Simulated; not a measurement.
## Field gradients of Ta2O5 from run to run

Cell of run 1: a computed structure from the Materials Project (it need not be an observed phase), atoms as given.

Space group Pmmn:1 (No. 59); a = 3.8409, b = 13.0373, c = 3.8742 Å.

| site | Wyckoff | site symmetry | x | y | z |
| --- | --- | --- | --- | --- | --- |
| Ta | 4e | m.. | 0.0000 | 0.1458 | 0.0227 |
| O5 | 4e | m.. | 0.5000 | 0.1852 | 0.0021 |
| O9 | 4e | m.. | 0.0000 | 0.8511 | 0.5076 |
| O12 | 2a | mm2 | 0.5000 | 0.5000 | 0.9950 |

One atom of each set is listed.

All runs are DFT with the program (plane waves and PAW, scalar-relativistic unless spin–orbit coupling is named, Γ-centred meshes, Fermi–Dirac smearing where given) in this cell.

Run 1: PBE, atoms as given; 420 eV, 5×2×5 k-points, smearing 0.02 eV.
Run 2: r2SCAN, atoms as given; 500 eV, 5×2×5 k-points, smearing 0.02 eV.
Run 3: PBE with spin–orbit coupling, atoms as given; 420 eV, 5×2×5 k-points, smearing 0.02 eV.

(1) What does each run give, and what moves the gradients most?

Answers

(1) 

```csv
run,Ta V_zz (η),O5 V_zz (η),O9 V_zz (η),O12 V_zz (η)
1,-40.7 (0.10),-5.44 (0.49),0.25 (0.65),-4.69 (0.03)
2,-40.1 (0.12),-5.59 (0.49),0.45 (0.37),-4.94 (0.04)
3,-40.9 (0.10),-5.47 (0.49),0.35 (0.46),-4.70 (0.05)
```

V_zz in 10²¹ V/m². Against run 1, the gradient tensors on these sites move by at most 0.65 in run 2 (Ta), 0.22 in run 3 (Ta). Taken one at a time, the functional (r2SCAN with its higher cutoff) moves the tensors on these sites by up to 0.65 (largest principal value of the change, on Ta), spin–orbit coupling by 0.22 (Ta).

With these PAW files V_zz is typically within 2 to 3 % of all-electron values, but misses above 10 % occur on Ta.

Timing: 3 timed runs behind this (inputs of 14 atoms) needed 23 s to 3 min of wall time each, on one thread of Arm Neoverse V2. Launch command: `dft run input.yaml --threads 1 --pin off --max-ram 2560MiB --backend cpu --events-out ev --progress --plain --runs-dir out`. The hosts were shared with other jobs. The program was a development build.
